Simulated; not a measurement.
Crystal: EuCo2P2.

```
CELL_PARAMETERS angstrom
-1.89076 1.89076 5.43496
1.89076 -1.89076 5.43496
1.89076 1.89076 -5.43496
ATOMIC_POSITIONS crystal
Eu 0.00000 0.00000 0.00000
Co 0.25000 0.75000 0.50000
Co 0.75000 0.25000 0.50000
P 0.35210 0.35210 0.00000
P 0.64790 0.64790 0.00000
```

The cell is a database's computed one.

Base run:

```yaml
Program: an electronic-structure code
Functional: BLYP
Potentials_or_basis: built-in PAW
Cutoff: "420 eV (not typed: the program's choice for these potentials)"
k_mesh: 10 × 10 × 10
Occupations: fermi-dirac, width 0.05 eV
Spin: collinear spin, ferromagnetic start
Starting_moments: "[7.0, 2.0, 2.0, 0.0, 0.0] μB"
```

Its results: band gap on the k mesh none (metal or under the smearing width); pressure 8.6 GPa; net moment 7.77 μB per cell; site moments Eu +6.69; Co +0.46; P -0.01 μB; largest force 0.761 eV/Å.

Problem. The run is repeated on the same cell with these changes: functional from BLYP to PBE; occupations from fermi-dirac, width 0.05 eV to gaussian, width 0.012 eV. What comes out?

Solution. Band gap on the k mesh none (metal or under the smearing width); pressure 1.3 GPa; net moment 7.78 μB per cell; site moments Eu +6.68; Co +0.46; P -0.02 μB; largest force 0.629 eV/Å.

Caveats: spin-orbit coupling is left out, which moves the levels of the heavy elements; without U or exact exchange the f levels are misplaced, which can close gaps and shift moments and volumes; the PAW data sets come from PBE, with cores solved anew for the run's functional, which leaves a small shift of forces and pressure (some runs).

Wall times with 5 atoms in the input: PBE single point, 27 s; BLYP band structure, 38 s. They ran on 2 threads of AMD EPYC 9R14 (Zen 4). Launch command: `dft run input.yaml --threads 2 --pin off --max-ram 5632MiB --backend cpu --events-out ev --progress --plain --runs-dir out`. Each time covers all that its run computed. The hosts were shared, so the times are rough. The program was a development build.
